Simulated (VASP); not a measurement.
InCl:

```
CELL_PARAMETERS angstrom
2.12466 -5.94547 0.00000
2.12466 5.94547 0.00000
0.00000 0.00000 4.36831
ATOMIC_POSITIONS crystal
In 0.39253 0.60746 0.25754
In 0.60746 0.39253 0.75754
Cl 0.15460 0.84540 0.25846
Cl 0.84540 0.15460 0.75846
```

The cell comes from a database or a generator and needn't be the stable form of this composition.

Base run:

- Program: VASP 6.6.1
- Functional: PBEsol
- Potentials or basis: VASP PAW PBE potentials, release 64 (In_d, Cl)
- Cutoff: 700 eV
- k mesh: 8 × 8 × 6
- Occupations: gaussian, width 0.02 eV
- Spin: no spin polarisation

Its results: band gap on the k mesh 0.75 eV, indirect (least direct gap 1.10 eV); pressure 0.1 GPa; largest force 0.006 eV/Å.

Question: After a change of settings the same cell gave: band gap on the k mesh 1.02 eV, indirect (least direct gap 1.34 eV); pressure 1.4 GPa; largest force 0.076 eV/Å. Which change was it?
A. cutoff from 700 eV to 520 eV; k mesh from 8 × 8 × 6 to 10 × 10 × 10
B. functional from PBEsol to r2SCAN; cutoff from 700 eV to 520 eV; further incar settings from ALGO = Fast; EDIFF = 1e-06 to ALGO = Normal; EDIFF = 1e-06
C. potentials or basis from VASP PAW PBE potentials, release 64 (In_d, Cl) to VASP PAW PBE potentials, release 64 (In_d, Cl_h); cutoff from 700 eV to 900 eV

Answer: B.

Caveats: the PAW data sets were made with another functional, which shifts forces and pressure a little; spin-orbit coupling is left out, which moves the levels of the heavy elements.

Wall time of the runs with 4 atoms in the input: PBEsol single point (4 runs), 3.5 to 10 min each; r2SCAN single point, 20 min. They ran on one MPI rank of AMD EPYC 9R45 (Zen 5). Launch command: `mpirun -np 1 vasp_std > vasp.out`. Each time covers all that its run computed. The hosts were shared with other jobs.
